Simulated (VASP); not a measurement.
RbCl, 2 atoms in the cell. It takes space group Pm-3m (No. 221, cubic). Conventional cell: a = 3.936 Å, b = 3.936 Å, c = 3.936 Å, α = 90.00°, β = 90.00°, γ = 90.00°. Rb (site symmetry m-3m) is surrounded by 8 Cl at 3.41 Å. Cl (site symmetry m-3m) has 8 Rb at 3.41 Å as nearest neighbours. Measurements of this composition are mostly on another form, of space group No. 225.

| Item | Value |
| --- | --- |
| Program | VASP 6.6.1 |
| Task | single point |
| Functional | r2SCAN |
| Potentials or basis | VASP PAW PBE potentials, release 64 (Rb_sv, Cl) |
| Cutoff | 520 eV |
| k mesh | 4 × 4 × 4 |
| Occupations | gaussian, width 0.1 eV |
| Spin | no spin polarisation |
| Dipole correction | no |
| Further INCAR settings | ALGO = Normal; EDIFF = 1e-06; NBANDS = 15 |

Potentials or basis: VASP PAW PBE potentials, release 64 (Rb_sv, Cl).

Launch:

```sh
$ cat potpaw_PBE.64/Rb_sv/POTCAR potpaw_PBE.64/Cl/POTCAR > POTCAR
$ cp INCAR.step1 INCAR
$ mpirun -np 1 vasp_std > vasp.out
$ cp INCAR.step2 INCAR
$ mpirun -np 1 vasp_std > vasp.out
```

Hardware: 1 thread of AMD EPYC 9R45 96-Core Processor (Zen 5), with other jobs on the host.

Q: How long does it take, and how much memory?

A: It took 23 s on 1 thread of AMD EPYC 9R45 96-Core Processor (Zen 5), with other jobs on the host, peak memory 0.14 GiB. Counts: scf iterations 10, k points 10.
